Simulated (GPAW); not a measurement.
# LiO: single point with PBE

The system is LiO.

```xyz
2
Lattice="2.5381 0.0000 0.0000 0.0000 2.5381 0.0000 0.0000 0.0000 2.5381" Properties=species:S:1:pos:R:3 pbc="T T T"
O     0.0000    0.0000    0.0000
Li    1.2691    1.2691    1.2691
```

The cell comes from a database or a generator and needn't be the stable form of this composition.

```yaml
Program: GPAW 26.7.0
Task: single point
Functional: PBE
Potentials_or_basis: GPAW PAW data sets (gpaw-data 1.2.1)
Cutoff: 800 eV
Basis: pw
k_mesh: 10 × 10 × 10
Occupations: fermi-dirac, width 0.05 eV
Spin: no spin polarisation
```

```
Pressure               : -3.2 GPa
Band gap on the k mesh : none (metal or under the smearing width)
```

Levels at points of the mesh, in eV from the Fermi level:
```csv
k point,band 1,band 2,band 3,band 4,band 5,band 6
"(0.00, 0.00, 0.00)",-17.59,-0.19,-0.19,-0.19,8.68,17.28
"(0.50, 0.00, 0.00)",-16.73,-4.21,0.39,0.39,9.53,14.72
"(0.50, 0.50, 0.00)",-15.73,-3.67,-3.67,0.78,12.00,13.98
"(0.50, 0.50, 0.50)",-14.93,-2.30,-2.30,-2.30,9.75,9.75
```

Wall time 11 s on 1 thread of Arm Neoverse V1, with other jobs on the host, peak memory 0.14 GiB.

Caveat: an odd number of electrons without spin polarisation forces a metal; a magnetic or distorted state may lie lower.
